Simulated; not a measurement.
Input and command of a calculation (plane waves; scalar-relativistic PAW potentials unless the input names others):

```yaml
crystal:
  lattice:
    - [3.9421549548, 0.0, 0.0]
    - [-1.9710774774, 3.4140063365, 0.0]
    - [0.0, 0.0, 6.5127089356]
  atoms:
    - { symbol: Ge, position: [0.6666666667, 0.3333333333, 0.0631602486] }
    - { symbol: Ge, position: [0.3333333333, 0.6666666667, 0.5631602486] }
    - { symbol: Ge, position: [0.6666666667, 0.3333333333, 0.4368397514] }
    - { symbol: Ge, position: [0.3333333333, 0.6666666667, 0.9368397514] }
basis:
  ecutwfc: 420
kpoints:
  mp_grid: { grid: [12, 12, 8] }
hamiltonian:
  xc: pbesol
scf:
  occupations: { method: fixed }
  max_iter: 50
output:
  forces: true
  eigenvalues: true
  stress: true
```

```bash
dft run input.yaml --threads 1 --pin off --max-ram 3072MiB --backend cpu --events-out ev --progress --plain --runs-dir out
```

Abridged log:
```
Pseudopotentials: kind: paw
Pseudopotential: Ge, paw, valence charge 14, recommended cutoff 420 eV (normal)
Functional definition: PBEsol
Crystal: 4 atoms, lattice volume = 87.652 Å³
Basis set: ecut = 420 eV, 1761 PW (Γ), exchange–correlation on 54×54×90 points (8 copies of the dense FFT grid, shifted against one another)
Bands: 34, of which v1, the nominal top of the filled ones, is band 28 counted from 1 (27 counted from 0)
Symmetry: 24 space group operations
Space group: P63/mmc (ITA 194), of the structure as read, at distance tolerance 4.4e-5 Å
k-points: 95 of 1152
Initial density: superposition of atomic densities (neutral atoms: chi_scale 0, normalization atom), corrected by the library's trained network
Initial wavefunctions: pseudopotential atomic-orbital guess
Functional: x = pbesol(κ = 0.804, μ = 0.12345679), c = pbesol(β = 0.046)
SCF iter   1: F=—  HF=-17013.894314 eV  |F-HF|=—  |Δ(HF+E_count)|=         —  Δρ=2.09e-3  dr2=3.93e-3  ethr=1.77e-3  ⟨swp⟩=5.0  Hψ=10731  notcnv=0  defer=329
SCF iter   2: F=—  HF=-17013.890849 eV  |F-HF|=—  |Δ(HF+E_count)|=   3.47e-3  Δρ=1.28e-3  dr2=1.37e-3  ethr=7.02e-6  ⟨swp⟩=3.0  Hψ=6844  notcnv=0  defer=377
SCF iter   3: F=—  HF=-17013.890885 eV  |F-HF|=—  |Δ(HF+E_count)|=   3.64e-5  Δρ=4.73e-4  dr2=9.55e-5  ethr=2.45e-6  ⟨swp⟩=2.0  Hψ=5947  notcnv=0  defer=377
SCF iter   4: F=—  HF=-17013.890838 eV  |F-HF|=—  |Δ(HF+E_count)|=   4.70e-5  Δρ=2.75e-4  dr2=4.38e-5  ethr=1.71e-7  ⟨swp⟩=2.0  Hψ=5944  notcnv=0  defer=377
SCF iter   5: F=—  HF=-17013.890785 eV  |F-HF|=—  |Δ(HF+E_count)|=   5.31e-5  Δρ=8.29e-5  dr2=5.40e-6  ethr=7.82e-8  ⟨swp⟩=2.0  Hψ=5755  notcnv=0  defer=164
SCF iter   6: F=—  HF=-17013.890726 eV  |F-HF|=—  |Δ(HF+E_count)|=   5.91e-5  Δρ=1.10e-5  dr2=1.82e-7  ethr=9.64e-9  ⟨swp⟩=2.0  Hψ=5755  notcnv=0  defer=143
SCF iter   7: F=-17013.890726 eV  HF=-17013.890726 eV  |F-HF|=4.85e-9  |Δ(HF+E_count)|=   7.99e-8  Δρ=1.85e-6  dr2=5.38e-9  ethr=1.79e-10  ⟨swp⟩=9.8  Hψ=14173  notcnv=0
SCF 1 converged in 7 iterations: F = -17013.890726 eV  dr2 = 5.38e-9
SCF converged after 7 iterations
Free energy (F): -17013.890726 eV
Harris-Foulkes:  -17013.890726 eV  (|F-HF|=4.85e-9)
Internal energy: -17013.890726 eV  (E = F + TS)
E sigma→0 (E₀):  -17013.890726 eV
Fermi energy:    9.075896 eV
--- Forces (eV/Å), atoms counted from 1 ---
  atom   1  Ge     0.00000000     0.00000000    -0.02060872
  atom   2  Ge     0.00000000     0.00000000    -0.02060872
  atom   3  Ge     0.00000000     0.00000000     0.02060872
  atom   4  Ge     0.00000000     0.00000000     0.02060872
--- Stress (GPa, compression-positive) ---
        2.950563       0.000000       0.000000
        0.000000       2.950563       0.000000
        0.000000       0.000000       3.003369
  P = ⅓ Tr σ = 2.9682 GPa (29.682 kbar)
```

What is wrong with this input?

The fault is fixed occupations on a metal: they fill the same number of bands at every k-point, while the true filling differs from point to point (scf.occupations: {"method": "fermi_dirac", "width": 0.15} → {"method": "fixed"}, the first being the value of the sound run). Setting it back cures it. The log, from which this was withheld above, says: «WARN: a fill by count may have filled part of one level: at k-index 0 the highest filled band, 9.075896 eV, and the lowest empty band, 9.075896 eV, stand 8.882e-14 eV apart, within the solve's uncertainty, 3.162e-4 eV. If they are one level, whatever splits it, however little, can move the result. A smearing (`scf.occupations.method` with a `width`) well over the split that the run's distortions make …» The run converged all the same, with an energy at zero smearing 0.67 meV/atom below the reference's, pressure 2.97 GPa, largest force 0.021 eV/Å, no gap on the mesh, so convergence alone doesn't show that an input is right. A reference run on usual settings, whose relaxation ended at this geometry, converged, and the end of its own relaxation has pressure 3.00 GPa, largest force 0.000 eV/Å, no gap on the mesh (its cell was held, or driven to that pressure on purpose).

The run took 12 s on 1 thread of AMD EPYC 7R43 64-Core Processor (Zen 3) (shared host), peak memory 0.51 GiB.